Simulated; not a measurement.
A plane-wave DFT run (scalar-relativistic PAW potentials unless the input names others): input and command.

```yaml
crystal:
  lattice:
    - [1.6127649204, 0.9653594363, 7.6523576149]
    - [-1.6127649204, 0.9653594363, 7.6523576149]
    - [0.0, -1.8250153114, 7.6397321318]
  atoms:
    - { symbol: Hf, position: [0.7782608527, 0.7782608527, 0.7815415718] }
    - { symbol: Hf, position: [0.2217391473, 0.2217391473, 0.2184584282] }
    - { symbol: Hf, position: [0.0, 0.0, 0.0] }
    - { symbol: "N", position: [0.6119412025, 0.6119412025, 0.6097328138] }
    - { symbol: "N", position: [0.3880587975, 0.3880587975, 0.3902671862] }
basis:
  ecutwfc: 420
kpoints:
  mp_grid: { grid: [1, 1, 1] }
hamiltonian:
  xc: pbe
scf:
  occupations: { method: gaussian, width: 0.1 }
  max_iter: 80
output:
  forces: true
  eigenvalues: true
  stress: true
```

```bash
dft run input.yaml --threads 1 --pin off --max-ram 2560MiB --backend cpu --events-out ev --progress --plain --runs-dir out
```

Abridged log:
```
Basis set: ecut = 420 eV, 1359 PW (Γ), FFT grids on a1−a3, a2−a3, a3, exchange–correlation on 48×48×108 points (8 copies of the dense FFT grid, shifted against one another)
Bands: 53, of which v1, the nominal top of the filled ones, is band 44 counted from 1 (43 counted from 0)
Symmetry: 4 space group operations
k-points: 1
SCF iter   1: F=—  HF=-47931.462937 eV  |F-HF|=—  |Δ(HF+E_count)|=         —  Δρ=6.84e-2  dr2=4.81e0  ethr=1.77e-3  ⟨swp⟩=5.0  Hψ=164  notcnv=0
SCF iter   2: F=—  HF=-47930.911108 eV  |F-HF|=—  |Δ(HF+E_count)|=   5.52e-1  Δρ=3.80e-2  dr2=1.06e0  ethr=1.77e-3  ⟨swp⟩=2.0  Hψ=76  notcnv=0  defer=2
SCF iter   3: F=—  HF=-47930.836268 eV  |F-HF|=—  |Δ(HF+E_count)|=   7.48e-2  Δρ=1.09e-2  dr2=6.52e-2  ethr=1.20e-3  ⟨swp⟩=2.0  Hψ=62  notcnv=0  defer=2
SCF iter   4: F=—  HF=-47930.855312 eV  |F-HF|=—  |Δ(HF+E_count)|=   1.90e-2  Δρ=4.83e-3  dr2=1.14e-2  ethr=7.41e-5  ⟨swp⟩=2.0  Hψ=112  notcnv=0  defer=2
SCF iter   5: F=—  HF=-47930.840432 eV  |F-HF|=—  |Δ(HF+E_count)|=   1.49e-2  Δρ=1.75e-3  dr2=2.08e-3  ethr=1.30e-5  ⟨swp⟩=3.0  Hψ=110  notcnv=0
automatic band count: iteration 5 solves 51 bands in place of 53: the levels show a gap, and the empty bands left out lie too high to hold charge; the band table lists the bands solved (type scf.n_extra_bands for more)
SCF iter   6: F=—  HF=-47930.840904 eV  |F-HF|=—  |Δ(HF+E_count)|=   4.72e-4  Δρ=5.29e-4  dr2=1.65e-4  ethr=2.36e-6  ⟨swp⟩=2.0  Hψ=83  notcnv=0
SCF iter   7: F=—  HF=-47930.840933 eV  |F-HF|=—  |Δ(HF+E_count)|=   2.96e-5  Δρ=1.64e-4  dr2=1.05e-5  ethr=1.87e-7  ⟨swp⟩=2.0  Hψ=94  notcnv=0
SCF iter   8: F=—  HF=-47930.840947 eV  |F-HF|=—  |Δ(HF+E_count)|=   1.33e-5  Δρ=4.31e-5  dr2=9.91e-7  ethr=1.20e-8  ⟨swp⟩=4.0  Hψ=108  notcnv=0
SCF iter   9: F=—  HF=-47930.840947 eV  |F-HF|=—  |Δ(HF+E_count)|=   1.67e-7  Δρ=2.25e-5  dr2=2.95e-7  ethr=1.13e-9  ⟨swp⟩=4.0  Hψ=163  notcnv=0
SCF iter  10: F=-47930.840947 eV  HF=-47930.840947 eV  |F-HF|=1.61e-8  |Δ(HF+E_count)|=   2.54e-7  Δρ=1.14e-5  dr2=6.56e-8  ethr=1.14e-10  ⟨swp⟩=8.0  Hψ=327  notcnv=0
SCF 1 converged in 10 iterations: F = -47930.840947 eV  dr2 = 6.56e-8
SCF converged after 10 iterations
Free energy (F): -47930.840947 eV
Harris-Foulkes:  -47930.840947 eV  (|F-HF|=1.61e-8)
Internal energy: -47930.819375 eV  (E = F + TS)
E sigma→0 (E₀):  -47930.830161 eV
Entropy (-TS):   -0.021572 eV (-4.314 meV/atom)
Fermi energy:    22.959841 eV
--- Forces (eV/Å), atoms counted from 1 ---
  atom   1  Hf     0.00000000     0.26167428    -3.64510053
  atom   2  Hf     0.00000000    -0.26167428     3.64510053
  atom   3  Hf     0.00000000     0.00000000     0.00000000
  atom   4  N      0.00000000    -0.02075074     1.45481527
  atom   5  N      0.00000000     0.02075074    -1.45481527
--- Stress (GPa, compression-positive) ---
       30.977947       0.000000       0.000000
        0.000000      27.851840       1.738531
        0.000000       1.738540      26.786590
  P = ⅓ Tr σ = 28.5388 GPa (285.388 kbar)
```

**Question.** Find the fault.

**Answer.** The fault is one k-point for a small cell (kpoints.mp_grid.grid: [12, 12, 12] → [1, 1, 1], the first being the value of the sound run). Setting it back cures it. The run converged all the same, with an energy at zero smearing 1.7 eV/atom above the reference's, pressure 28.54 GPa, largest force 3.654 eV/Å, gap on the mesh 0.27 eV, so convergence alone doesn't show that an input is right. A reference run on usual settings, whose relaxation ended at this geometry, converged, and the end of its own relaxation has pressure 4.46 GPa, largest force 0.001 eV/Å, no gap on the mesh (its cell was held, or driven to that pressure on purpose).

The run took 0.51 s on 1 thread of Intel(R) Xeon(R) 6975P-C (Granite Rapids) (shared host), peak memory 0.35 GiB.